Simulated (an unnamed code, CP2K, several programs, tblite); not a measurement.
Energy against volume for ZnAg2SnS4 (I-42m) from a database structure, at fixed shape and fractional coordinates, computed by several methods (PBE and r2SCAN, where shown, with plane waves in the unnamed code); the cell shown is that of r2SCAN. With free coordinates or axes held, a curve is too stiff, and on another method's shape its minimum isn't the method's own volume. Space group I-42m (No. 121), tetragonal; a = 5.484 Å, c = 12.188 Å in the conventional setting, 22.91 Å³ an atom. Around Zn lie 4 S at 2.35 Å; around Ag lie 4 S at 2.55 Å; around Sn lie 4 S at 2.43 Å; around S lie 1 Zn at 2.35 Å and 1 Sn at 2.43 Å and 2 Ag at 2.55 Å. Calculated for a static, non-magnetic cell. Energies count from each curve's lowest point; fits are third-order Birch-Murnaghan.

```xyz
8
Lattice="-2.7422 2.7422 6.0939 2.7422 -2.7422 6.0939 2.7422 2.7422 -6.0939" Properties=species:S:1:pos:R:3 pbc="T T T"
Zn    0.0000    0.0000    0.0000
Ag    0.0000    2.7422    3.0469
Ag    2.7422    0.0000    3.0469
Sn    0.0000    0.0000    6.0939
S    -1.4029    1.4029    4.6973
S     1.4029   -1.4029    4.6973
S     1.3394    1.3394    1.3966
S     1.4029    1.4029    7.4905
```

Question: r2SCAN, on the shape of its own relaxed cell, gives
```tsv
V (Å³/atom)	E (meV/atom)
21.538	19.53
22.225	4.63
22.912	0.00
23.600	4.02
24.287	15.32
```
What equilibrium volume and bulk modulus follow?

Answer: V₀ = 22.92 Å³ an atom and B₀ = 67 GPa.

GFN2-xTB (tblite), on the shape of the cell shown, as a cluster of 64 atoms at the zone centre:
```tsv
V (Å³/atom)	E (meV/atom)
20.163	164.03
21.538	73.94
22.912	21.32
24.287	0.00
25.662	1.70
```
This method gives a far smaller gap than DFT in a full basis, or none.
V₀ = 24.83 Å³ an atom and B₀ = 46 GPa.

GFN1-xTB (tblite), on the shape of the cell shown, as a cluster of 64 atoms at the zone centre:

| V (Å³/atom) | E (meV/atom) |
| --- | --- |
| 20.163 | 90.01 |
| 21.538 | 20.56 |
| 22.912 | 0.00 |
| 24.287 | 14.49 |
| 25.662 | 54.56 |

V₀ = 22.96 Å³ an atom and B₀ = 67 GPa.

light PBE (260 eV, its own mesh), on the shape of the cell shown:
```tsv
V (Å³/atom)	E (meV/atom)
21.079	72.14
21.996	27.53
22.912	11.19
23.829	0.00
24.745	8.20
25.662	26.94
```
The points scatter about a smooth fit, as a low cutoff and a light mesh can make them, so no fit is quoted.

PBE/SZV (CP2K), on the shape of the cell shown:

| V (Å³/atom) | E (meV/atom) |
| --- | --- |
| 20.163 | 168.52 |
| 21.538 | 55.78 |
| 22.912 | 5.27 |
| 24.287 | 0.00 |
| 25.662 | 28.72 |

This method gives a far smaller gap than DFT in a full basis, or none.
V₀ = 23.77 Å³ an atom and B₀ = 76 GPa.

Spin-orbit coupling is left out.

Wall times, where recorded: PBE single point in the unnamed code (6 runs, 8 atoms), 3.1 to 5.6 s each on 2 threads; r2SCAN single point in the unnamed code (5 runs, 8 atoms), 29 to 31 s each on 2 threads. They ran on Arm Neoverse V2. The times give a sense of scale, and aren't a controlled comparison. The hosts were shared with other jobs. The unnamed code was a development build.
